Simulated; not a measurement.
## A vibration from a frozen displacement in YN

Theory: DFT PBE, scalar-relativistic, plane waves, PAW. The runs took a 420 eV cutoff, a Γ-centred 12×12×12 mesh and Gaussian smearing (0.03 eV). No spin polarisation. Energies are free energies at this smearing, counted from the undisturbed cell; pressure is positive in compression.

Reference structure (as given, not relaxed at this level; it stands at 2.9 GPa):

```
CELL_PARAMETERS angstrom
0.00000 2.43850 2.43850
2.43850 0.00000 2.43850
2.43850 2.43850 0.00000
ATOMIC_POSITIONS crystal
Y 0.00000 0.00000 0.00000
N 0.50000 0.50000 0.50000
```

Every Y atom is moved by x along the Cartesian unit vector (0.707, -0.707, 0.000); the cell and all other atoms stay fixed. The cell's volume is 29.00 Å³; the moved atoms weigh 88.906 u together and the others 14.007 u. Some rows repeat others by symmetry and weren't run.

| x (Å) | ΔE (meV/cell) | total force on the moved atoms along the move (eV/Å) | pressure (GPa) |
| --- | --- | --- | --- |
| -0.1000 | 9.01 | 0.2076 | 3.2627 |
| -0.0875 | 6.64 | 0.1721 | 3.1767 |
| -0.0750 | 4.69 | 0.1396 | 3.1049 |
| -0.0625 | 3.14 | 0.1097 | 3.0467 |
| -0.0500 | 1.94 | 0.0829 | 3.0014 |
| -0.0375 | 1.05 | 0.0588 | 2.9681 |
| -0.0250 | 0.46 | 0.0373 | 2.9459 |
| -0.0125 | 0.11 | 0.0180 | 2.9333 |
| 0.0000 | 0.00 | 0.0000 | 2.9293 |
| 0.0125 | 0.11 | -0.0180 | 2.9333 |
| 0.0250 | 0.46 | -0.0373 | 2.9459 |
| 0.0375 | 1.05 | -0.0588 | 2.9681 |
| 0.0500 | 1.94 | -0.0829 | 3.0014 |
| 0.0625 | 3.14 | -0.1097 | 3.0467 |
| 0.0750 | 4.69 | -0.1396 | 3.1049 |
| 0.0875 | 6.64 | -0.1721 | 3.1767 |
| 0.1000 | 9.01 | -0.2076 | 3.2627 |

Problem. What frequency belongs to this motion?

Solution. The force constant is k = −dF/dx = 1.437 eV/Å², from the parabola through x = -0.0125, 0 and 0.0125. In every cell the moved atoms swing against the rest, so the mass is μ = m₁m₂/(m₁ + m₂) = 12.101 u, and ν̃ = 521.5 cm⁻¹ × √(|k|/μ) = 180 cm⁻¹, at this cell's pressure of 2.9 GPa. To first order in x, and within 1 %, the force on every atom lies along the move and, within each of the two groups, in proportion to the atom's mass, so this is itself a mode at the zone centre of this cell, taken without macroscopic field (the transverse frequency in a polar insulator).

Problem. How far does the harmonic law reach?

Solution. At x = -0.100 Å, kx²/2 = 7.18 meV against the computed 9.01 meV (+25.4 %): the well stiffens in this direction at large amplitude.

Time and hardware: 9 of the runs behind this (PBE single point; inputs of 2 atoms) took 2.5 to 12 s of wall time each (median 9.4 s), on one thread of Arm Neoverse V1. Launch command: `dft run input.yaml --threads 1 --pin off --max-ram 2560MiB --backend cpu --events-out ev --progress --plain --runs-dir out`. The hosts were shared with other jobs. The program was a development build.
